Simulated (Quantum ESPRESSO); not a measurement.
Crystal: Si.

```xyz
6
Lattice="-3.3361 3.3361 3.3361 3.3361 -3.3361 3.3361 3.3361 3.3361 -3.3361" Properties=species:S:1:pos:R:3 pbc="T T T"
Si    1.6680    0.0000    3.3361
Si    3.3361    0.0000    1.6680
Si    3.3361    1.6680    0.0000
Si    1.6680    3.3361    0.0000
Si    0.0000    1.6680    3.3361
Si    0.0000    3.3361    1.6680
```

This isn't the form of Si at room conditions, which is diamond.

| Item | Value |
| --- | --- |
| Program | Quantum ESPRESSO 7.5 |
| Task | single point |
| Functional | PBE |
| Potentials or basis | SSSP 1.3 efficiency PBE |
| Cutoff | 748 eV |
| Density cutoff | 5987 eV |
| k mesh | 6 × 6 × 6 |
| Occupations | fermi-dirac, width 0.05 eV |
| Spin | no spin polarisation |

On this cell: pressure 1.9 GPa; largest force zero by symmetry; band gap on the k mesh 0.12 eV, indirect (least direct gap 0.35 eV).

The same run follows on a disturbed copy (atoms moved at random, drawn with an rms of 0.05 Å):

```xyz
6
Lattice="-3.3361 3.3361 3.3361 3.3361 -3.3361 3.3361 3.3361 3.3361 -3.3361" Properties=species:S:1:pos:R:3 pbc="T T T"
Si    1.6771    0.0053    3.3381
Si    3.3301   -0.0299    1.6684
Si    3.3366    1.6754    0.0390
Si    1.6338    3.3255    0.0172
Si    0.0108    1.6549    3.3574
Si    0.0139    3.3132    1.7008
```

Q: What does the disturbed cell give?

A: The energy moves by +3.8 meV/atom; pressure 1.9 GPa; largest force 0.460 eV/Å; band gap on the k mesh none (metal or under the smearing width).

Forces on the atoms (eV/Å):
```
Si   0.059 -0.210  0.281
Si   0.046  0.219  0.120
Si  -0.020 -0.090 -0.212
Si   0.456  0.033 -0.050
Si  -0.261 -0.256 -0.124
Si  -0.280  0.303 -0.015
```

Stress tensor (GPa, compression positive):
```
 1.78 -0.33 -0.45
-0.33  1.82 -0.11
-0.45 -0.11  2.25
```

Run times: of two timed runs behind this (PBE single point; inputs of 6 atoms), the shorter took 57 s of wall time and the longer 6.3 min, on one thread of Arm Neoverse V2. Launch command: `OMP_NUM_THREADS=1 pw.x -in pw.in > pw.out`. The hosts were shared with other jobs, which can slow a run.
